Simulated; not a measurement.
**Does relaxation matter for the field gradients of SnS?**

Start: a computed structure from the Materials Project (it need not be an observed phase), taken as it stands.

```cif
data_SnS
_symmetry_space_group_name_H-M 'Pnma'
_symmetry_Int_Tables_number 62
_cell_length_a 11.3920
_cell_length_b 3.9569
_cell_length_c 4.5328
_cell_angle_alpha 90.000
_cell_angle_beta 90.000
_cell_angle_gamma 90.000
loop_
_atom_site_label
_atom_site_type_symbol
_atom_site_symmetry_multiplicity
_atom_site_Wyckoff_symbol
_atom_site_fract_x
_atom_site_fract_y
_atom_site_fract_z
Sn Sn 4 c 0.6216 0.2500 0.3695
S S 4 c 0.3475 0.2500 0.0106
```

One atom of each set is listed.

All values are calculated (DFT, PBE, plane waves and PAW, scalar-relativistic, 420 eV cutoff, Γ-centred 3×8×7 k-points, Fermi–Dirac smearing 0.01 eV), not measured.

The largest force at the start is 0.19 eV/Å. Relaxing the ions at fixed cell moves them by 0.070 Å at most (atom 5, S) and 0.055 Å rms. End positions:

Sn (0.6204, 0.2500, 0.3629)
S (0.3503, 0.2500, 0.0244)

| site | moved (Å) | first shell before | first shell after | V_zz before (10²¹ V/m²) | η before |
| --- | --- | --- | --- | --- | --- |
| Sn | 0.033 | 3 S at 2.63–2.65 Å | 3 S at 2.67 Å | -12.61 | 0.31 |
| S | 0.070 | 3 Sn at 2.63–2.65 Å | 3 Sn at 2.67 Å | -4.23 | 0.06 |

Problem. How do the gradients change?

Solution. 

| site | V_zz after | η after | change of V_zz |
| --- | --- | --- | --- |
| Sn | -11.54 | 0.36 | +1.07 |
| S | -3.79 | 0.09 | +0.44 |

The largest change of V_zz is on Sn, from -12.61 to -11.54. In per cent, |V_zz| changes by -8 on Sn, -10 on S (all sites that start above 0.5).

Without spin–orbit coupling (the program notes it for Sn) the gradients can shift by some per cent, and by up to a factor of two, as the program warns.

Of two timed runs behind this (inputs of 8 atoms), the shorter needed 59 s of wall time and the longer 2.8 min, on one thread of Arm Neoverse N1. Launch command: `dft run input.yaml --threads 1 --pin off --max-ram 3072MiB --backend cpu --events-out ev --progress --plain --runs-dir out`. The hosts were shared with other jobs. The program was a development build.
